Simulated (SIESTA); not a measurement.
YAs under changes of volume

One of the cells (25.006 Å³/atom); the others are scaled copies at fixed shape and fractional positions:

```
Y As
1.0
     0.00000    2.92424    2.92424
     2.92424    0.00000    2.92424
     2.92424    2.92424    0.00000
Y As
1 1
Direct
  0.50000 0.50000 0.50000
  0.00000 0.00000 0.00000
```

* Program: SIESTA 5.4.2
* Functional: PBE
* Potentials or basis: PseudoDojo 0.4 standard (PBE files)
* Basis: DZP (energy shift 0.002 Ry; radii capped at 9.5 bohr)
* Grid cutoff: 800 Ry
* Energy shift: 0.002 Ry
* k mesh: 8 × 8 × 8
* Occupations: fermi-dirac, width 0.05 eV
* Spin: no spin polarisation

```tsv
volume (Å³/atom)	energy over the lowest point (meV/atom)	pressure (GPa)
23.044	35.66	6.9
23.535	17.92	4.7
24.025	6.44	2.8
25.006	0.00	-0.6
25.496	?	?
25.986	12.02	-3.2
```

Task: What does the run at 25.496 Å³/atom give?

Result: Energy over the lowest point 4.02 meV/atom; pressure -2.0 GPa.

Worked out: A Birch-Murnaghan fit of order 3 (a polynomial in V^(-2/3)) to the other rows has its minimum at 24.83 Å³/atom with B0 = V·E''(V) = 79 GPa and B' = 4.2. It gives 3.93 meV/atom at 25.496 Å³/atom, against the run's 4.02, and -dE/dV = -2.0 GPa, against -2.0.

Energies are extrapolated to zero smearing.

Caveats: semicore shells carry a single zeta, which can move pressures by several GPa and volumes by a few percent; the basis of atomic orbitals isn't converged, which shifts pressures, moduli and gaps.

Cost: 6 timed runs behind this (PBE single point; inputs of 2 atoms) needed 56 to 69 s of wall time each (median 62 s), on one thread of Arm Neoverse V2. Launch command of the longest: `siesta YAs.fdf > YAs.out 2>&1`. The hosts were shared, so the times are rough.
